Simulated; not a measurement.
YbP: frozen-core PAW against all-electron methods

```
Yb P
1.0
     0.00000    2.77575    2.77575
     2.77575    0.00000    2.77575
     2.77575    2.77575    0.00000
Yb P
1 1
Direct
  0.50000 0.50000 0.50000
  0.00000 0.00000 0.00000
```

Atoms are numbered in the order listed.

The cell comes from COD entry 1539819, which wasn't checked; take it as a given geometry.

Where the f shell is localised, expect the real compound to differ from this run without U.

No spin–orbit coupling, which matters for the heavy atoms here.

Levels of theory: DFT, r2SCAN, PAW with the program's default frozen-core files, scalar-relativistic; DFT, r2SCAN, all-electron LAPW, scalar-relativistic.

For PAW: a Γ-centred 11×11×11 k mesh, Fermi–Dirac smearing of 0.08 eV, cutoff 500 eV, no spin polarisation; the PAW files were made with PBE, and the program remakes their frozen cores for this functional. LAPW targets a basis error of 0.25 meV/atom. The runs share mesh, smearing and spin set-up. Plane-wave (PAW) pressures include the program's estimate of the Pulay term.

Stress and pressure are positive in compression.

Levels count from the Fermi level.

PAW results:

| quantity | PAW |
| --- | --- |
| pressure (GPa) | 2.17 |
| highest filled level at U (eV) | -0.138 |
| lowest empty level at U (eV) | 2.854 |
| highest filled level at Γ (eV) | -0.424 |
| lowest empty level at Γ (eV) | 1.462 |
| highest filled level at X (eV) | -0.368 |
| lowest empty level at X (eV) | 0.371 |

**Question.** What does all-electron LAPW give for the same quantities?

**Answer.** 
```csv
quantity,LAPW
pressure (GPa),2.14
highest filled level at U (eV),-0.138
lowest empty level at U (eV),2.857
highest filled level at Γ (eV),-0.424
lowest empty level at Γ (eV),1.460
highest filled level at X (eV),-0.369
lowest empty level at X (eV),0.370
```

Run times: of two timed runs behind this (inputs of 2 atoms), the shorter took 10 s of wall time and the longer 36 s, on one thread (processor not recorded). The program was a development build.
